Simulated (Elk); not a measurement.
GaN under changes of volume

One of the cells (11.673 Å³/atom); the others are scaled copies at fixed shape and fractional positions:

```
CELL_PARAMETERS angstrom
0.00000 2.26842 2.26842
2.26842 0.00000 2.26842
2.26842 2.26842 0.00000
ATOMIC_POSITIONS crystal
Ga 0.00000 0.00000 0.00000
N 0.25000 0.25000 0.25000
```

The cell is a database's computed one.

* Program: Elk 11.2.3 (patched build)
* Functional: PBEsol
* Potentials or basis: APW+lo converged
* rgkmax: 10
* k mesh: 10 × 10 × 10
* Occupations: fermi-dirac, width 0.05 eV
* Spin: no spin polarisation

| volume (Å³/atom) | energy over the lowest point (meV/atom) | gap on the mesh (eV) |
| --- | --- | --- |
| 10.757 | ? | ? |
| 10.986 | 7.22 | 1.94 |
| 11.215 | 0.00 | 1.80 |
| 11.673 | 2.57 | 1.55 |
| 11.902 | 11.20 | 1.43 |
| 12.131 | 24.07 | 1.31 |

**Question.** What does the run at 10.757 Å³/atom give?

**Answer.** Energy over the lowest point 20.98 meV/atom; gap on the mesh 2.07 eV.

Worked out: A Birch-Murnaghan fit of order 3 (a polynomial in V^(-2/3)) to the other rows has its minimum at 11.38 Å³/atom with B0 = V·E''(V) = 188 GPa and B' = 4.4. It gives 20.99 meV/atom at 10.757 Å³/atom, against the run's 20.98. A straight line through the other rows of the gap, of slope -6.32 eV per unit of ln V (its deformation potential), extrapolates to 2.07 eV, against the run's 2.07.

Energies are extrapolated to zero smearing.

Caveats: some core charge leaks from the spheres.

Spin-orbit coupling on Ga is left out.

Run times: 6 timed runs behind this (PBEsol equation of state; inputs of 2 atoms) took 1.8 to 2.3 min of wall time each (median 2.1 min), on 4 threads of Intel Xeon Platinum 8259CL (Skylake/Cascade Lake). Launch command: `OMP_NUM_THREADS=4 elk`. The hosts were shared with other jobs, which can slow a run.
